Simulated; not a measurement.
## BaReH9 — 135Ba NMR of the central transition

Cell: a Materials Project structure (computed, not necessarily an observed phase), atoms as given.

```cif
data_BaReH9
_symmetry_space_group_name_H-M 'P6_3/mmc'
_symmetry_Int_Tables_number 194
_cell_length_a 5.2252
_cell_length_b 5.2252
_cell_length_c 9.6905
_cell_angle_alpha 90.000
_cell_angle_beta 90.000
_cell_angle_gamma 120.000
loop_
_atom_site_label
_atom_site_type_symbol
_atom_site_symmetry_multiplicity
_atom_site_Wyckoff_symbol
_atom_site_fract_x
_atom_site_fract_y
_atom_site_fract_z
Ba Ba 2 a 0.0000 0.0000 0.5000
Re Re 2 c 0.6667 0.3333 0.7500
H5 H 12 k 0.5332 0.0664 0.8736
H9 H 6 h 0.2994 0.1497 0.7500
```

One atom of each set is listed.

All values are calculated (DFT, r2SCAN, plane waves and PAW, scalar-relativistic, 500 eV cutoff, Γ-centred 6×6×3 k-points, Fermi–Dirac smearing 0.02 eV), not measured.

135Ba has I = 3/2 and Q = 153.0 mb (Pyykkö 2018); at 28.2 T its Larmor frequency is ν₀ = 120.1 MHz (from the bare nuclear moment; shielding lowers the observed one by a per cent or two). Only the quadrupole interaction is simulated: positions count from each site's isotropic chemical shift, and shift anisotropy, dipolar and J coupling are left out.

Simulated pattern of one Ba site (static powder, Gaussian broadening 5 kHz):

| offset (kHz) | height |
| --- | --- |
| -90.4 | 0 |
| -85.8 | 23 |
| -81.1 | 100 |
| -76.4 | 72 |
| -71.7 | 51 |
| -67.1 | 43 |
| -62.4 | 38 |
| -57.7 | 35 |
| -53.1 | 32 |
| -48.4 | 31 |
| -43.7 | 29 |
| -39.1 | 28 |
| -34.4 | 27 |
| -29.7 | 27 |
| -25.0 | 26 |
| -20.4 | 26 |
| -15.7 | 26 |
| -11.0 | 26 |
| -6.4 | 25 |
| -1.7 | 24 |
| 3.0 | 20 |
| 7.6 | 21 |
| 12.3 | 22 |
| 17.0 | 23 |
| 21.7 | 24 |
| 26.3 | 27 |
| 31.0 | 30 |
| 35.7 | 36 |
| 40.3 | 51 |
| 45.0 | 71 |
| 49.7 | 17 |
| 54.3 | 0 |

Problem. Which |C_Q| and η does the pattern imply?

Solution. The pattern spans 129 kHz before broadening and its centre of gravity is at -24.7 kHz, which fixes P_Q; the places of the horns and steps fix η. That gives P_Q = 10.9 MHz, |C_Q| = 10.9 MHz and η = 0.00. The sign of C_Q can't be read from the pattern.

An axis of threefold or higher order runs through Ba, so V_zz lies along it and η is zero.

Without spin–orbit coupling (the program notes it for Ba) the gradients can shift by some per cent, and by up to a factor of two, as the program warns.

The run took 39 s of wall time (39 s of CPU time) and 1.2 GiB at its peak, on 1 thread of Intel Xeon Platinum 8259CL CPU @ 2.50GHz (Skylake/Cascade Lake) (x86_64; 44 cores open to the job, memory cap 2.5 GiB, no GPU), a shared host with a load of 0.5 a core.
